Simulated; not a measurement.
Input and command of a calculation (plane waves; scalar-relativistic PAW potentials unless the input names others):

```yaml
crystal:
  lattice:
    - [3.6150725464, 0.0, 0.0]
    - [0.0, 4.1937906172, 0.0]
    - [0.0, 0.0, 31.3507275191]
  atoms:
    - { symbol: Ge, position: [0.75, 0.6242704896, 0.4582462105] }
    - { symbol: S, position: [0.25, 0.0157713718, 0.4658392722] }
    - { symbol: S, position: [0.75, 0.5157713718, 0.5341607278] }
    - { symbol: Ge, position: [0.25, 0.1242704896, 0.5417537895] }
  periodic: [true, true, false]
basis:
  ecutwfc: "40.4 Ry"
kpoints:
  mp_grid: { grid: [4, 3, 1] }
hamiltonian:
  xc: pbe
  dispersion: d3bj
scf:
  occupations: { method: gaussian, width: 0.02 }
output:
  forces: true
  eigenvalues: true
  stress: true
```

```bash
dft run input.yaml --threads 2 --pin off --max-ram 5120MiB --backend cpu --events-out ev --progress --plain --runs-dir out
```

Abridged log:
```
Basis set: ecut = 549.67000216 eV, 13795 PW (Γ), exchange–correlation on 60×72×480 points (8 copies of the dense FFT grid, shifted against one another)
Bands: 24, of which v1, the nominal top of the filled ones, is band 20 counted from 1 (19 counted from 0)
Symmetry: 4 space group operations
k-points: 6 of 12 (time reversal used)
SCF iter   1: F=—  HF=-10395.864112 eV  |F-HF|=—  |Δ(HF+E_count)|=         —  Δρ=1.04e-3  dr2=1.10e-2  ethr=1.77e-3  ⟨swp⟩=10.5  Hψ=859  notcnv=0
SCF iter   2: F=—  HF=-10395.861047 eV  |F-HF|=—  |Δ(HF+E_count)|=   3.06e-3  Δρ=4.42e-4  dr2=1.61e-3  ethr=2.76e-5  ⟨swp⟩=4.3  Hψ=432  notcnv=0
SCF iter   3: F=—  HF=-10395.861161 eV  |F-HF|=—  |Δ(HF+E_count)|=   1.14e-4  Δρ=1.27e-4  dr2=2.14e-4  ethr=4.01e-6  ⟨swp⟩=2.8  Hψ=231  notcnv=0
SCF iter   4: F=—  HF=-10395.861211 eV  |F-HF|=—  |Δ(HF+E_count)|=   4.96e-5  Δρ=5.58e-5  dr2=2.43e-5  ethr=5.35e-7  ⟨swp⟩=3.2  Hψ=276  notcnv=0
SCF iter   5: F=—  HF=-10395.861245 eV  |F-HF|=—  |Δ(HF+E_count)|=   3.48e-5  Δρ=1.99e-5  dr2=1.94e-6  ethr=6.07e-8  ⟨swp⟩=3.2  Hψ=285  notcnv=0
SCF iter   6: F=-10395.861246 eV  HF=-10395.861246 eV  |F-HF|=6.03e-8  |Δ(HF+E_count)|=   1.86e-7  Δρ=3.83e-6  dr2=6.01e-8  ethr=2.50e-10  ⟨swp⟩=8.0  Hψ=935  notcnv=0
SCF 1 converged in 6 iterations: F = -10395.861246 eV  dr2 = 6.01e-8
SCF converged after 6 iterations
Free energy (F): -10395.861246 eV
Harris-Foulkes:  -10395.861246 eV  (|F-HF|=6.03e-8)
Internal energy: -10395.861246 eV  (E = F + TS)
E sigma→0 (E₀):  -10395.861246 eV
Fermi energy:    -4.030181 eV
  E_disp       = -0.898594  (pairwise vdW)
--- Forces (eV/Å), atoms counted from 1 ---
  atom   1  Ge     0.00000000     0.00096931     0.00267886
  atom   2  S      0.00000000    -0.00096845    -0.09788459
  atom   3  S      0.00000000    -0.00096845     0.09788459
  atom   4  Ge     0.00000000     0.00096931    -0.00267886
--- 2D stress c σ (N/m, compression-positive) ---
        2.180328       0.000000       0.000000
        0.000000       1.276940       0.000000
        0.000000       0.000000       0.000000
  P = ½ c Tr σ = 1.7286 N/m
  ° read free of the cell's end (the report's vacuum.weakly_bound_levels)
```

Apart from outputs, empty bands and the relaxation, which only the reference makes, the input differs from a reference run on usual settings in kpoints.mp_grid.grid: [8, 6, 1] → [4, 3, 1]; basis.ecutwfc: 420 → "40.4 Ry". The reference, at the same geometry, ended its own course with largest force 0.012 eV/Å, gap on the mesh 1.38 eV. This run converged in 6 SCF iterations with an energy at zero smearing 2.96 meV/atom above the reference's, largest force 0.098 eV/Å, gap on the mesh 1.37 eV. Its k mesh is looser than usual, and the result moved.

The run took 5.4 s on 2 threads of Arm Neoverse V1, on a shared host, peak memory 0.65 GiB.